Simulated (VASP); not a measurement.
# ZnGaAsSe (strained database structure), PBE single-point calculation: the unnamed code's output and VASP's

```cif
data_structure
_symmetry_space_group_name_H-M 'P 1'
_symmetry_Int_Tables_number 1
_cell_length_a 6.7812
_cell_length_b 6.7812
_cell_length_c 6.7812
_cell_angle_alpha 33.419
_cell_angle_beta 33.419
_cell_angle_gamma 33.419
_cell_volume 84.23
loop_
_atom_site_label
_atom_site_type_symbol
_atom_site_fract_x
_atom_site_fract_y
_atom_site_fract_z
_atom_site_occupancy
Zn1 Zn 0.00207 0.00207 0.00207 1
Ga1 Ga 0.49842 0.49842 0.49842 1
As1 As 0.12541 0.12541 0.12541 1
Se1 Se 0.62410 0.62410 0.62410 1
```

The unnamed code printed

```
SCF 1 converged in 7 iterations: F = -17429.050521 eV  dr2 = 7.29e-8
  greatest PAW one-centre occupation: 1.000 electrons in one spin orbital (limit 2), on the Se atom at site 3 (counted from 0), in its partial waves of l = 2
NSCF: frozen V_eff on 8 k-points
SCF converged after 7 iterations
Free energy (F): -17429.050521 eV
Harris-Foulkes:  -17429.050521 eV  (|F-HF|=4.47e-8)
Internal energy: -17429.050521 eV  (E = F + TS)
E sigma→0 (E₀):  -17429.050521 eV
Fermi energy:    9.269688 eV
--- Per-component energies (eV) ---
  E_band       = -646.197067
  E_kinetic    = 473.641167
  E_local      = -8084.913318  (includes V_loc(G=0)·N_el)
  E_nonlocal   = -228.789808
  E_hartree    = 3919.479257
  E_xc         = -392.345910
  E_vxc        = -290.950527  (∫ρ·V_xc dr)
  E_paw        = -7561.691869  (= ΣΔE_a)
  E_vpaw       = -354.135814  (= ΣTr[D̂ρ^β])
  E_aug_tail   = -0.001054  (compensation charges beyond the density's cutoff)
  E_ewald      = -5554.428987
  E_smearing   = -0.000000  (= −TS)
  E_closure    = 0.000000  (closes the sum)
  Σ components = -17429.050521   (vs F -17429.050521, Δ=0.00e0)
--- Forces (eV/Å), atoms counted from 1 ---
  atom   1  Zn     0.00000000     0.00000000    -0.02553071
  atom   2  Ga     0.00000000    -0.00000000     0.02071418
  atom   3  As     0.00000000     0.00000000    -0.04435337
  atom   4  Se     0.00000000    -0.00000000     0.04922910
  max |Σ_I F_I| component: 5.92e-5 eV/Å
--- Stress (GPa, compression-positive) ---
        8.952025       0.000000       0.000000
        0.000000       8.952025      -0.000000
        0.000000      -0.000000       8.999886
  P = ⅓ Tr σ = 8.9680 GPa (89.680 kbar)
--- Band table (eV; the first three rows and the last of 65) ---
  k-point 0: bands = ["-38.9998", "-38.9871", "-38.9871", "-38.9608", "-38.9608", "-26.2223", "-26.2223", "-26.1913", "-26.1891", "-26.1891", "-6.2624", "-6.0775", "-6.0775", "-6.0051", "-6.0051", "-5.3642", "-3.1492", "1.4205", "1.4205", "1.6577", "1.7748", "1.7748", "2.1307", "7.2805", "7.2805", "8.5024", "8.6372", "8.6372", "9.8851", "10.4553", "13.0858", "13.0858", "13.1718"]
  k-point 1: bands = ["-38.9998", "-38.9871", "-38.9871", "-38.9608", "-38.9607", "-26.2223", "-26.2220", "-26.1911", "-26.1892", "-26.1891", "-6.2519", "-6.0937", "-6.0731", "-6.0075", "-6.0036", "-5.2568", "-3.0243", "1.4236", "1.4416", "1.6515", "1.7656", "1.7749", "2.2809", "6.3240", "7.0930", "7.1336", "8.2443", "8.2520", "10.9945", "11.3843", "12.8572", "13.6420", "13.6814"]
  k-point 2: bands = ["-38.9997", "-38.9872", "-38.9871", "-38.9608", "-38.9605", "-26.2224", "-26.2213", "-26.1907", "-26.1894", "-26.1891", "-6.2295", "-6.1250", "-6.0640", "-6.0137", "-5.9984", "-4.9839", "-2.6752", "1.4380", "1.4899", "1.6699", "1.7482", "1.7807", "2.5650", "4.9374", "5.3366", "6.7066", "7.5333", "7.5372", "11.4760", "11.9721", "12.7202", "14.4591", "14.8401"]
  k-point 64: bands = ["-38.9998", "-38.9871", "-38.9871", "-38.9608", "-38.9608", "-26.2223", "-26.2223", "-26.1913", "-26.1891", "-26.1891", "-6.2663", "-6.0775", "-6.0775", "-6.0050", "-6.0050", "-5.2120", "-3.5120", "1.3420", "1.4181", "1.4181", "1.7751", "1.7751", "4.5382", "4.9293", "7.4908", "7.4908", "8.2706", "8.2706", "10.5234", "11.2609", "13.5137", "13.5137", "14.7179"]
```

Each program uses its own PAW datasets. VASP's cell holds 36 valence electrons and the unnamed code's 56. The unnamed code's stress includes a Pulay correction; VASP's doesn't.

What does VASP give for the same cell and level of theory?

gap between bands v and c 1.25 eV; least direct gap 1.25 eV; pressure 9.3 GPa; largest force 0.04 eV/Å.

From OUTCAR

```
k-points           NKPTS =     65   k-points in BZ     NKDIM =     65   number of bands    NBANDS=     26

   NELECT =      36.0000    total number of electrons

   dimension x,y,z NGX =    50 NGY =   50 NGZ =   50
   dimension x,y,z NGXF=   100 NGYF=  100 NGZF=  100

  energy-cutoff  :      520.00
  volume of cell :       84.23
      direct lattice vectors                 reciprocal lattice vectors
     1.949729922  1.125677095  6.396619023     0.256445775  0.148059037  0.052110862
    -1.949729922  1.125677095  6.396619023    -0.256445775  0.148059037  0.052110862
     0.000000000 -2.251354191  6.396619023     0.000000000 -0.296118074  0.052110862

 k-points in reciprocal lattice and weights: KPOINTS created by Atomic Simulation Env
   0.00000000  0.00000000  0.00000000       0.002
   0.12500000 -0.00000000  0.00000000       0.012
   0.25000000 -0.00000000  0.00000000       0.012
   0.37500000 -0.00000000  0.00000000       0.012
   0.50000000 -0.00000000  0.00000000       0.006
   0.12500000  0.12500000  0.00000000       0.012
   0.25000000  0.12500000  0.00000000       0.023
   0.37500000  0.12500000  0.00000000       0.023
   ...

 E-fermi :   3.9535

 k-point     1 :       0.0000    0.0000    0.0000
  band No.  band energies     occupation
      1     -11.3481      2.00000
      2     -11.1669      2.00000
      3     -11.1669      2.00000
      4     -11.0938      2.00000
      5     -11.0938      2.00000
      6     -10.4341      2.00000
      7      -8.2112      2.00000
      8      -3.6679      2.00000
      9      -3.6679      2.00000
     10      -3.4318      2.00000
     11      -3.3165      2.00000
     12      -3.3165      2.00000
     13      -2.9434      2.00000
     14       2.2081      2.00000
     15       2.2081      2.00000
     16       3.4346      2.00000
     17       3.5705      2.00000
     18       3.5705      2.00000
     19       4.8247      0.00000
     20       5.3829      0.00000
     21       8.0075      0.00000
     22       8.0075      0.00000
     23       8.0910      0.00000
     24       9.2202      0.00000
     25       9.2202      0.00000
     26      11.8618      0.00000

 k-point     2 :       0.1250   -0.0000    0.0000
  band No.  band energies     occupation
      1     -11.3379      2.00000
      2     -11.1826      2.00000
      3     -11.1625      2.00000
      4     -11.0962      2.00000
      5     -11.0923      2.00000
      6     -10.3268      2.00000
      7      -8.0861      2.00000
      8      -3.6648      2.00000
      9      -3.6469      2.00000
     10      -3.4379      2.00000
     11      -3.3252      2.00000
     12      -3.3164      2.00000
     13      -2.7938      2.00000
     14       1.2503      2.00000
     15       2.0202      2.00000
     16       2.0650      2.00000
     17       3.1759      2.00000
     18       3.1841      2.00000
     19       5.9304      0.00000
     20       6.3143      0.00000
     21       7.7798      0.00000
     22       8.5649      0.00000
     23       8.6039      0.00000
     24       8.8307      0.00000
     25       9.6945      0.00000
     26      12.3118      0.00000

 k-point     3 :       0.2500   -0.0000    0.0000
  band No.  band energies     occupation
      1     -11.3161      2.00000
      2     -11.2133      2.00000
      3     -11.1534      2.00000
      4     -11.1023      2.00000
      5     -11.0870      2.00000
      6     -10.0538      2.00000
      7      -7.7362      2.00000
      8      -3.6503      2.00000
      9      -3.5988      2.00000
     10      -3.4198      2.00000
     11      -3.3415      2.00000
     12      -3.3105      2.00000
     13      -2.5098      2.00000
     14      -0.1369      2.00000
     15       0.2634      2.00000
     16       1.6330      2.00000
     17       2.4643      2.00000
     18       2.4677      2.00000
     19       6.4052      0.00000
     20       6.8992      0.00000
     21       7.6454      0.00000
     22       9.3874      0.00000
     23       9.7629      0.00000
     24       9.7825      0.00000
     25      10.8684      0.00000
     26      11.5916      0.00000

 ...

  Total        4.8573872      4.8573872      4.8834526      0.0000000     -0.0000000      0.0000000
  in kB       92.3896414     92.3896414     92.8854166      0.0000000     -0.0000000      0.0000000
  external PRESSURE =      92.5548998 kB  Pullay stress =       0.0000000 kB

 POSITION                                       TOTAL-FORCE (eV/Angst)
 -----------------------------------------------------------------------------------
      0.00000     -0.00000      0.03964         0.000000      0.000000     -0.024144
      0.00000     -0.00000      9.56465         0.000000     -0.000000      0.021057
      0.00000     -0.00000      2.40659         0.000000      0.000000     -0.035608
      0.00000     -0.00000     11.97646         0.000000     -0.000000      0.038694
 -----------------------------------------------------------------------------------
    total drift:                                0.000000     -0.000000     -0.000580

  FREE ENERGIE OF THE ION-ELECTRON SYSTEM (eV)
  ---------------------------------------------------
  free  energy   TOTEN  =       -13.9475239553 eV

  energy  without entropy=      -13.9475239553  energy(sigma->0) =      -13.94752396
```

Cost: the PBE single point behind this (4 atoms in its input) took 4.8 min (wall time) on one MPI rank of Intel Xeon Platinum 8488C. Command: `mpirun -np 1 vasp_std`. The host was shared with other jobs.
